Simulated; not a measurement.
# CrB2 (P6/mmm): a series of runs

One crystal, CrB2, is run at these levels: PBE; tasks: single point.

Everything below comes from runs of the program. Logs are shortened: lines on timing, memory, paths and dates and some standing lists are left out, and cuts for length are marked.

### Step 1. The structure

It takes space group P6/mmm (No. 191, hexagonal). The conventional cell has a = 2.970 Å, b = 2.970 Å, c = 3.070 Å, α = 90.00°, β = 90.00°, γ = 120.00°. Cr (site symmetry 6/mmm) has 12 B at 2.30 Å as nearest neighbours. B (site symmetry -6m2) has 3 B at 1.71 Å as nearest neighbours.

### Step 2. Single point, PBE, collinear spin, ferromagnetic start

File input.yaml:

```yaml
crystal:
  lattice:
    - [2.97, 0.0, 0.0]
    - [-1.485, 2.5720954492, 0.0]
    - [0.0, 0.0, 3.07]
  atoms:
    - { symbol: Cr, position: [0.0, 0.0, 0.0], spin: 0.8 }
    - { symbol: B, position: [0.6666666667, 0.3333333333, 0.5] }
    - { symbol: B, position: [0.3333333333, 0.6666666667, 0.5] }
hamiltonian:
  xc: pbe
  pseudopotentials: { kind: paw }
magnetization:
  spin_polarized: true
  initial_magnetization: 0.8
  spin_locking: { lock_magnetization: hard }
kpoints:
  mp_grid: { grid: [9, 9, 7] }
scf:
  occupations: { method: fermi_dirac, width: 0.05 }
  lower_state_search: "off"
output:
  forces: true
  stress: true
  eigenvalues: true
  write_density: true
  write_potential: true
  elf: true
  volumetric_format: npy
```

Potentials or basis: built-in PAW.

Started as:

```
$ dft run input.yaml --threads 2 --pin off --max-ram 5632MiB --backend cpu --events-out ev --progress --plain --runs-dir out
```

Standard output:

```text
Warning: output.stress: scf.convergence.dr2_threshold = 1e-7 eV (the SCF's general default) is looser than the 3e-10 eV advised for a printed stress (1e-10 eV for each atom of the cell: 3). What an SCF threshold leaves in a stress goes as its square root, and in the free energy as the threshold itself, and one threshold admits the most on a small cell: of the crystals measured, under no hybrid functional and no lock of the moments, on runs that ended without the residual-converged pass, on stresses that held no estimate of that error, the worst erred by over 100 MPa in a component at 1e-7 eV an atom and by under 5 at 1e-10. Set scf.convergence.dr2_threshold to 3e-10 eV or tighter. The threshold is an SCF's pass mark: one that does not reach it within its budget of iterations ends unconverged, or closes short of it on a stop that the run arms, and scf.convergence.dr2_threshold's page says what that costs each kind of run
Warning: RAYON_NUM_THREADS=2 ignored (pool sized by the plan → 2); use --threads N
Engine: dft, aarch64-unknown-linux-gnu
Pseudopotentials: kind: paw
Pseudopotential: Cr, paw, valence charge 14, recommended cutoff 420 eV (normal), Cr.paw
Pseudopotential: B, paw, valence charge 3, recommended cutoff 420 eV (normal), B.paw
Functional definition: PBE
  parameter kappa = 0.804
  parameter beta = 0.06672455060314922
  exchange = pbe_x(kappa = kappa, mu = beta*pi^2/3)
  correlation = pbe_c(beta = beta)
Crystal: 3 atoms, lattice volume = 23.452 Å³
Basis set: ecut = 420 eV, 443 PW (Γ), exchange–correlation on 40×40×48 points (8 copies of the dense FFT grid, shifted against one another)
Bands: 15, of which v1, the nominal top of the filled ones, is band 10 counted from 1 (9 counted from 0)
Symmetry: 24 space group operations
Space group: P6/mmm (ITA 191), of the structure as read, at distance tolerance 2.9e-5 Å
Magnetic group: BNS 191.233 (UNI 1463), of the structure as read, at distance tolerance 2.9e-5 Å
k-points: 48 of 567
Non-local potential: Cr, projectors of the file, l = 0: 3, l = 1: 2, l = 2: 3, l = 3: 1
Non-local potential: B, projectors of the file, l = 0: 2, l = 1: 2, l = 2: 1
PAW form: soft (Blöchl's): semilocal exchange-correlation on the pseudo side does not see the compensation charge
PAW one-centre angular grid: Cr, 590 points (default); XC on 64 Gauss nodes
PAW one-centre angular grid: B, 110 points (default); XC on 64 Gauss nodes
Initial density: superposition of atomic densities (chi_scale 0.1, normalization cell)
Starting moments: Σ|m| = 0.8 μB on 1 of 3 sites
Initial wavefunctions: pseudopotential atomic-orbital guess
Functional: x = pbe(κ = 0.804, μ = 0.2195149727645171), c = pbe(β = 0.06672455060314922)
SCF iter   1: F=—  HF=-3696.981808 eV  |F-HF|=—  |Δ(HF+E_count)|=         —  Δρ=1.86e-1 (↑1.86e-1 ↓1.55e-1)  dr2=3.58e1  dr2_m=6.66e-2  M=0.800 μB ∫|m|=0.800 μB  β_m=0.30  ethr=3.10e-3  ⟨swp⟩=4.1  Hψ=6380  notcnv=0
preconditioner: auto → none  [metal: Δε(μ)=0.025 eV  Ē_g=11.141 eV  σ=0.050 eV  W_gap=0.12  n_scr=8 (ndim 8)  ℏωp=26.6 eV  f_vac=0.000  D(μ)=1.97/eV (n_scr^D=20)  sad-step TF]
SCF iter   2: F=—  HF=-3691.258222 eV  |F-HF|=—  |Δ(HF+E_count)|=    5.72e0  Δρ=4.82e-2 (↑4.36e-2 ↓4.82e-2)  dr2=3.21e0  dr2_m=9.69e-3  M=0.800 μB ∫|m|=0.805 μB  β_m=0.34  ethr=3.10e-3  ⟨swp⟩=3.0  Hψ=4022  notcnv=0  defer=21
SCF iter   3: F=—  HF=-3690.609663 eV  |F-HF|=—  |Δ(HF+E_count)|=   6.49e-1  Δρ=2.91e-2 (↑2.91e-2 ↓2.26e-2)  dr2=2.42e-1  dr2_m=1.75e-2  M=0.800 μB ∫|m|=0.833 μB  β_m=0.48  ethr=3.10e-3  ⟨swp⟩=2.4  Hψ=2914  notcnv=0  defer=4
SCF iter   4: F=—  HF=-3690.559538 eV  |F-HF|=—  |Δ(HF+E_count)|=   5.01e-2  Δρ=9.93e-3 (↑9.93e-3 ↓7.21e-3)  dr2=2.39e-2  dr2_m=8.14e-3  M=0.800 μB ∫|m|=0.827 μB  β_m=0.66  ethr=1.21e-3  ⟨swp⟩=2.0  Hψ=3402  notcnv=0  defer=3
SCF iter   5: F=—  HF=-3690.585744 eV  |F-HF|=—  |Δ(HF+E_count)|=   2.62e-2  Δρ=8.43e-3 (↑8.43e-3 ↓7.26e-3)  dr2=4.65e-2  dr2_m=1.62e-3  M=0.800 μB ∫|m|=0.846 μB  β_m=0.66  ethr=1.19e-4  ⟨swp⟩=2.2  Hψ=2951  notcnv=0  defer=3
SCF iter   6: F=—  HF=-3690.582717 eV  |F-HF|=—  |Δ(HF+E_count)|=   3.03e-3  Δρ=3.44e-3 (↑3.44e-3 ↓2.22e-3)  dr2=5.13e-3  dr2_m=5.61e-4  M=0.800 μB ∫|m|=0.845 μB  β_m=0.68  ethr=1.19e-4  ⟨swp⟩=2.3  Hψ=2485  notcnv=0  defer=3
SCF iter   7: F=—  HF=-3690.582679 eV  |F-HF|=—  |Δ(HF+E_count)|=   3.82e-5  Δρ=1.69e-3 (↑1.69e-3 ↓1.12e-3)  dr2=1.65e-3  dr2_m=7.60e-5  M=0.800 μB ∫|m|=0.840 μB  β_m=0.79  ethr=2.57e-5  ⟨swp⟩=2.6  Hψ=2846  notcnv=0  defer=3
SCF iter   8: F=—  HF=-3690.582581 eV  |F-HF|=—  |Δ(HF+E_count)|=   9.79e-5  Δρ=5.21e-4 (↑5.21e-4 ↓2.51e-4)  dr2=9.95e-5  dr2_m=1.42e-5  M=0.800 μB ∫|m|=0.840 μB  β_m=0.80  ethr=8.25e-6  ⟨swp⟩=1.4  Hψ=1638  notcnv=0  defer=3
SCF iter   9: F=—  HF=-3690.582593 eV  |F-HF|=—  |Δ(HF+E_count)|=   1.20e-5  Δρ=2.44e-4 (↑1.30e-4 ↓2.44e-4)  dr2=2.70e-5  dr2_m=1.45e-6  M=0.800 μB ∫|m|=0.839 μB  β_m=0.90  ethr=4.97e-7  ⟨swp⟩=2.5  Hψ=2059  notcnv=0  defer=3
SCF iter  10: F=—  HF=-3690.582591 eV  |F-HF|=—  |Δ(HF+E_count)|=   2.43e-6  Δρ=6.85e-5 (↑3.79e-5 ↓6.85e-5)  dr2=1.69e-6  dr2_m=1.47e-7  M=0.800 μB ∫|m|=0.838 μB  β_m=0.82  ethr=1.35e-7  ⟨swp⟩=1.4  Hψ=1509  notcnv=0  defer=3
SCF iter  11: F=—  HF=-3690.582591 eV  |F-HF|=—  |Δ(HF+E_count)|=   1.16e-7  Δρ=2.37e-5 (↑1.62e-5 ↓2.37e-5)  dr2=3.00e-7  dr2_m=9.91e-9  M=0.800 μB ∫|m|=0.838 μB  β_m=0.83  ethr=8.44e-9  ⟨swp⟩=1.2  Hψ=1470  notcnv=0  defer=3
SCF iter  12: F=-3690.582591 eV  HF=-3690.582591 eV  |F-HF|=2.07e-9  |Δ(HF+E_count)|=   3.57e-8  Δρ=3.19e-6 (↑1.71e-6 ↓3.19e-6)  dr2=3.32e-9  dr2_m=6.01e-10  M=0.800 μB ∫|m|=0.838 μB  ethr=5.00e-10  ⟨swp⟩=7.5  Hψ=8139  notcnv=0
SCF 1 converged in 12 iterations: F = -3690.582591 eV  dr2 = 3.32e-9
SCF converged after 12 iterations
Stability checked in part: among states of this total moment the steps that led to this state did not find it unstable. No probe was made; neither looks for a lower state of another moment (fixed_total_moment; see scf.lower_state_search)
Magnetization: 0.8000 μB (10.4000 up, 9.6000 down)
Absolute magnetization: 0.8378 μB (∫|ρ↑−ρ↓|, with the PAW one-centre terms)
Spin contamination: 0.0157 ħ² per cell (⟨S²⟩ above its minimum at these occupations)
Per-site moments (μB) at R_I (Å): [(0.7482977757461458, 0.9493349419585858), (-0.004638349098204061, 0.7073262485354702), (-0.004638349098204068, 0.7073262485354702)]
Free energy (F): -3690.582591 eV
Harris-Foulkes:  -3690.582591 eV  (|F-HF|=2.07e-9)
Internal energy: -3690.566119 eV  (E = F + TS)
E sigma→0 (E₀):  -3690.574355 eV
Entropy (-TS):   -0.016472 eV (-5.491 meV/atom)
Fermi energy:    16.547519 (↑ 16.485905, ↓ 16.609133) eV
--- Per-component energies (eV) ---
  E_band       = -139.173403
  E_kinetic    = 445.184292
  E_local      = -1463.493537  (includes V_loc(G=0)·N_el)
  E_nonlocal   = 101.799871
  E_hartree    = 639.994382
  E_xc         = -205.705640
  E_vxc        = -256.840149  (∫ρ·V_xc dr)
  E_paw        = -1352.992160  (= ΣΔE_a)
  E_vpaw       = -245.810335  (= ΣTr[D̂ρ^β])
  E_aug_tail   = 0.000404  (compensation charges beyond the density's cutoff)
  E_ewald      = -1855.353730
  E_smearing   = -0.016472  (= −TS)
  E_closure    = 0.000000  (closes the sum)
  Σ components = -3690.582591   (vs F -3690.582591, Δ=0.00e0)
--- Forces (eV/Å), atoms counted from 1 ---
  atom   1  Cr    -0.00000000     0.00000000     0.00000000
  atom   2  B      0.00000000    -0.00000000     0.00000000
  atom   3  B     -0.00000000     0.00000000    -0.00000000
  max |Σ_I F_I| component: 1.11e-16 eV/Å
--- Stress (GPa, compression-positive) ---
       -5.968835       0.000000      -0.000000
        0.000000      -5.968835      -0.000000
       -0.000000      -0.000000      -7.681678
  P = ⅓ Tr σ = -6.5398 GPa (-65.398 kbar)
--- Band table (eV; the first three rows and the last of 96) ---
  k-point 0 ↑: bands = ["-55.9600", "-27.3847", "-27.2216", "-27.2216", "1.7425", "12.7101", "12.7101", "12.8705", "13.6870", "16.2280", "16.2280", "18.6362", "18.6362", "21.7387", "21.7387"]
  k-point 1 ↑: bands = ["-55.9587", "-27.4031", "-27.2200", "-27.2200", "2.0205", "11.4251", "12.9331", "12.9331", "14.5566", "15.8226", "15.8226", "18.2453", "18.2453", "22.5013", "22.5013"]
  k-point 2 ↑: bands = ["-55.9557", "-27.4443", "-27.2165", "-27.2165", "2.7844", "9.3981", "13.5814", "13.5814", "15.1210", "15.1210", "15.3713", "17.2327", "17.2327", "23.2742", "24.1529"]
  k-point 47 ↓: bands = ["-55.0806", "-26.6235", "-26.6235", "-26.3617", "7.3286", "7.3286", "9.6718", "12.3078", "12.3078", "17.8773", "18.6771", "18.6771", "19.4953", "19.4953", "22.3247"]
```

Run time: 1.6 s. Hardware: 2 threads of Arm Neoverse V2, shared host; peak memory 0.29 GiB.

What came out:

```
Free energy     : -3690.5826 eV
Pressure        : -6.5 GPa
Net moment      : 0.80 μB per cell
Absolute moment : 0.84 μB per cell
Site moments    : Cr +0.75; B -0.00 μB
```

Stress tensor (GPa, compression positive):
```
-5.97  0.00  0.00
 0.00 -5.97  0.00
 0.00  0.00 -7.68
```

Caveat: the total moment is fixed, so each spin has its own Fermi level; a cell with one magnetic atom can't hold antiferromagnetic order, which such compounds often take; the thresholds are loose for stress.

### Step 3. Single point, PBE, collinear spin, ferromagnetic start

input.yaml: that of step 2 with these lines changed.

```diff
@@ -6,3 +6,3 @@
   atoms:
-    - { symbol: Cr, position: [0.0, 0.0, 0.0], spin: 0.8 }
+    - { symbol: Cr, position: [0.0, 0.0, 0.0], spin: 1.5 }
     - { symbol: B, position: [0.6666666667, 0.3333333333, 0.5] }
@@ -14,3 +14,3 @@
   spin_polarized: true
-  initial_magnetization: 0.8
+  initial_magnetization: 1.5
   spin_locking: { lock_magnetization: hard }
@@ -25,5 +25 @@
   eigenvalues: true
-  write_density: true
-  write_potential: true
-  elf: true
-  volumetric_format: npy
```

Potentials or basis: built-in PAW.

Started as:

```
$ dft run input.yaml --threads 2 --pin off --max-ram 5632MiB --backend cpu --events-out ev --progress --plain --runs-dir out
```

It took 1.5 s on 2 threads of Arm Neoverse V2, shared host; peak memory 0.28 GiB.

It converged, with:

```
Free energy     : -3690.5914 eV
Pressure        : -2.4 GPa
Net moment      : 1.50 μB per cell
Absolute moment : 1.61 μB per cell
Site moments    : Cr +1.42; B -0.02 μB
```

Stress tensor (GPa, compression positive):
```
-1.31  0.00  0.00
 0.00 -1.31  0.00
 0.00  0.00 -4.66
```

Caveat: the total moment is fixed, so each spin has its own Fermi level; a cell with one magnetic atom can't hold antiferromagnetic order, which such compounds often take; the thresholds are loose for stress.

### Step 4. Single point, PBE, collinear spin, ferromagnetic start

input.yaml: that of step 3 with these lines changed.

```diff
@@ -6,3 +6,3 @@
   atoms:
-    - { symbol: Cr, position: [0.0, 0.0, 0.0], spin: 1.5 }
+    - { symbol: Cr, position: [0.0, 0.0, 0.0], spin: 2.2 }
     - { symbol: B, position: [0.6666666667, 0.3333333333, 0.5] }
@@ -14,3 +14,3 @@
   spin_polarized: true
-  initial_magnetization: 1.5
+  initial_magnetization: 2.2
   spin_locking: { lock_magnetization: hard }
@@ -25 +25,5 @@
   eigenvalues: true
+  write_density: true
+  write_potential: true
+  elf: true
+  volumetric_format: npy
```

Potentials or basis: built-in PAW.

Started as:

```
$ dft run input.yaml --threads 2 --pin off --max-ram 5632MiB --backend cpu --events-out ev --progress --plain --runs-dir out
```

Standard output:

```text
Warning: output.stress: scf.convergence.dr2_threshold = 1e-7 eV (the SCF's general default) is looser than the 3e-10 eV advised for a printed stress (1e-10 eV for each atom of the cell: 3). What an SCF threshold leaves in a stress goes as its square root, and in the free energy as the threshold itself, and one threshold admits the most on a small cell: of the crystals measured, under no hybrid functional and no lock of the moments, on runs that ended without the residual-converged pass, on stresses that held no estimate of that error, the worst erred by over 100 MPa in a component at 1e-7 eV an atom and by under 5 at 1e-10. Set scf.convergence.dr2_threshold to 3e-10 eV or tighter. The threshold is an SCF's pass mark: one that does not reach it within its budget of iterations ends unconverged, or closes short of it on a stop that the run arms, and scf.convergence.dr2_threshold's page says what that costs each kind of run
Warning: RAYON_NUM_THREADS=2 ignored (pool sized by the plan → 2); use --threads N
Engine: dft, aarch64-unknown-linux-gnu
Pseudopotentials: kind: paw
Pseudopotential: Cr, paw, valence charge 14, recommended cutoff 420 eV (normal), Cr.paw
Pseudopotential: B, paw, valence charge 3, recommended cutoff 420 eV (normal), B.paw
Functional definition: PBE
  parameter kappa = 0.804
  parameter beta = 0.06672455060314922
  exchange = pbe_x(kappa = kappa, mu = beta*pi^2/3)
  correlation = pbe_c(beta = beta)
Crystal: 3 atoms, lattice volume = 23.452 Å³
Basis set: ecut = 420 eV, 443 PW (Γ), exchange–correlation on 40×40×48 points (8 copies of the dense FFT grid, shifted against one another)
Bands: 16, of which v1, the nominal top of the filled ones, is band 10 counted from 1 (9 counted from 0)
Symmetry: 24 space group operations
Space group: P6/mmm (ITA 191), of the structure as read, at distance tolerance 2.9e-5 Å
Magnetic group: BNS 191.233 (UNI 1463), of the structure as read, at distance tolerance 2.9e-5 Å
k-points: 48 of 567
Non-local potential: Cr, projectors of the file, l = 0: 3, l = 1: 2, l = 2: 3, l = 3: 1
Non-local potential: B, projectors of the file, l = 0: 2, l = 1: 2, l = 2: 1
PAW form: soft (Blöchl's): semilocal exchange-correlation on the pseudo side does not see the compensation charge
PAW one-centre angular grid: Cr, 590 points (default); XC on 64 Gauss nodes
PAW one-centre angular grid: B, 110 points (default); XC on 64 Gauss nodes
Initial density: superposition of atomic densities (chi_scale 0.1, normalization cell)
Starting moments: Σ|m| = 2.2 μB on 1 of 3 sites
Initial wavefunctions: pseudopotential atomic-orbital guess
Functional: x = pbe(κ = 0.804, μ = 0.2195149727645171), c = pbe(β = 0.06672455060314922)
SCF iter   1: F=—  HF=-3695.848916 eV  |F-HF|=—  |Δ(HF+E_count)|=         —  Δρ=1.96e-1 (↑1.96e-1 ↓1.06e-1)  dr2=2.82e1  dr2_m=5.67e-1  M=2.200 μB ∫|m|=2.200 μB  β_m=0.30  ethr=3.10e-3  ⟨swp⟩=4.2  Hψ=6648  notcnv=0
preconditioner: auto → none  [metal: Δε(μ)=0.012 eV  Ē_g=10.353 eV  σ=0.050 eV  W_gap=0.06  n_scr=8 (ndim 8)  ℏωp=26.6 eV  f_vac=0.000  D(μ)=2.00/eV (n_scr^D=20)  sad-step TF]
[... 10 lines left out ...]
SCF converged after 10 iterations
Stability checked in part: among states of this total moment the steps that led to this state did not find it unstable. No probe was made; neither looks for a lower state of another moment (fixed_total_moment; see scf.lower_state_search)
Magnetization: 2.2000 μB (11.1000 up, 8.9000 down)
Absolute magnetization: 2.3010 μB (∫|ρ↑−ρ↓|, with the PAW one-centre terms)
Spin contamination: 0.0340 ħ² per cell (⟨S²⟩ above its minimum at these occupations)
Per-site moments (μB) at R_I (Å): [(2.0204429914132094, 0.9493349419585858), (-0.01579813198627098, 0.7073262485354702), (-0.015798131986271006, 0.7073262485354702)]
Free energy (F): -3690.443801 eV
Harris-Foulkes:  -3690.443801 eV  (|F-HF|=9.94e-10)
Internal energy: -3690.430245 eV  (E = F + TS)
E sigma→0 (E₀):  -3690.437023 eV
Entropy (-TS):   -0.013557 eV (-4.519 meV/atom)
Fermi energy:    16.036002 (↑ 16.552735, ↓ 15.519269) eV
--- Per-component energies (eV) ---
  E_band       = -136.734233
  E_kinetic    = 446.214907
  E_local      = -1467.454223  (includes V_loc(G=0)·N_el)
  E_nonlocal   = 103.707862
  E_hartree    = 642.673619
  E_xc         = -205.870838
  E_vxc        = -257.029893  (∫ρ·V_xc dr)
  E_paw        = -1354.348244  (= ΣΔE_a)
  E_vpaw       = -247.522220  (= ΣTr[D̂ρ^β])
  E_aug_tail   = 0.000401  (compensation charges beyond the density's cutoff)
  E_ewald      = -1855.353730
  E_smearing   = -0.013557  (= −TS)
  E_closure    = 0.000000  (closes the sum)
  Σ components = -3690.443801   (vs F -3690.443801, Δ=0.00e0)
--- Forces (eV/Å), atoms counted from 1 ---
  atom   1  Cr    -0.00000000     0.00000000     0.00000000
  atom   2  B     -0.00000000     0.00000000     0.00000000
  atom   3  B      0.00000000    -0.00000000    -0.00000000
  max |Σ_I F_I| component: 7.89e-31 eV/Å
--- Stress (GPa, compression-positive) ---
        6.068882       0.000000      -0.000000
        0.000000       6.068882      -0.000000
       -0.000000      -0.000000       3.933563
  P = ⅓ Tr σ = 5.3571 GPa (53.571 kbar)
--- Band table (eV; the first three rows and the last of 96) ---
  k-point 0 ↑: bands = ["-56.3821", "-27.8251", "-27.6424", "-27.6424", "1.7127", "12.5252", "12.5252", "12.5512", "13.6926", "15.7919", "15.7919", "18.4522", "18.4522", "21.6836", "21.6836", "23.7442"]
  k-point 1 ↑: bands = ["-56.3808", "-27.8432", "-27.6409", "-27.6409", "1.9925", "11.2964", "12.7436", "12.7436", "14.3379", "15.4149", "15.4149", "18.0706", "18.0706", "22.4197", "22.4197", "23.6063"]
  k-point 2 ↑: bands = ["-56.3778", "-27.8836", "-27.6375", "-27.6375", "2.7624", "9.3227", "13.3732", "13.3732", "14.7478", "14.7478", "15.0417", "17.0862", "17.0862", "23.3316", "24.0434", "24.0434"]
  k-point 47 ↓: bands = ["-54.0649", "-25.6474", "-25.5101", "-25.5101", "7.4297", "7.4297", "9.7259", "12.5910", "12.5910", "18.6210", "19.5088", "19.5088", "20.2608", "20.2608", "22.6378", "28.1817"]
```

rho_z.tsv:

```text
# z_ang	rho[e/angstrom^3]	rho_spin[e/angstrom^3]
# format = dft-planar-average/11
# lattice	2.970000000	0.000000000	0.000000000
# lattice	-1.485000000	2.572095449	0.000000000
# lattice	0.000000000	0.000000000	3.070000000
# sites	3
# site	24	0.000000000	0.000000000	0.000000000
# site	5	1.485000000	0.857365150	1.535000000
# site	5	0.000000000	1.714730299	1.535000000
0.000000	2.051506e0	3.514470e-1
0.127917	1.899492e0	3.147706e-1
0.255833	1.523131e0	2.319557e-1
0.383750	1.093545e0	1.522598e-1
0.511667	7.519106e-1	9.982950e-2
0.639583	5.488141e-1	6.735028e-2
[... 16 lines left out ...]
2.814167	1.523131e0	2.319557e-1
2.942083	1.899492e0	3.147706e-1
```

v_z.tsv:

```text
# z_ang	v_es[eV]	v_tot_up[eV]	v_tot_dn[eV]
# format = dft-planar-average/11
# xc	pbe
# density_cutoff_ev	1680
# datasets	Cr=:simpson_from_first_knot:soft	B=:simpson_from_first_knot:soft
# lattice	2.970000000	0.000000000	0.000000000
# lattice	-1.485000000	2.572095449	0.000000000
# lattice	0.000000000	0.000000000	3.070000000
# sites	3
# site	24	0.000000000	0.000000000	0.000000000
# site	5	1.485000000	0.857365150	1.535000000
# site	5	0.000000000	1.714730299	1.535000000
0.000000	3.857523e0	-1.047923e1	-9.351320e0
0.127917	4.067530e0	-1.009449e1	-9.074570e0
0.255833	4.721457e0	-8.987161e0	-8.218936e0
0.383750	5.852914e0	-7.317763e0	-6.789313e0
0.511667	7.355827e0	-5.381409e0	-4.958403e0
0.639583	8.939616e0	-3.550861e0	-3.114712e0
[... 16 lines left out ...]
2.814167	4.721457e0	-8.987161e0	-8.218936e0
2.942083	4.067530e0	-1.009449e1	-9.074570e0
```

It took 1.7 s on 2 threads of Arm Neoverse V2, shared host; peak memory 0.29 GiB.

What came out:

```yaml
Free_energy: -3690.4438 eV
Pressure: 5.4 GPa
Net_moment: 2.20 μB per cell
Absolute_moment: 2.30 μB per cell
Site_moments: Cr +2.02; B -0.02 μB
```

Caveat: the total moment is fixed, so each spin has its own Fermi level; a cell with one magnetic atom can't hold antiferromagnetic order, which such compounds often take; the thresholds are loose for stress.

(Part 1 of 2 ends here.)
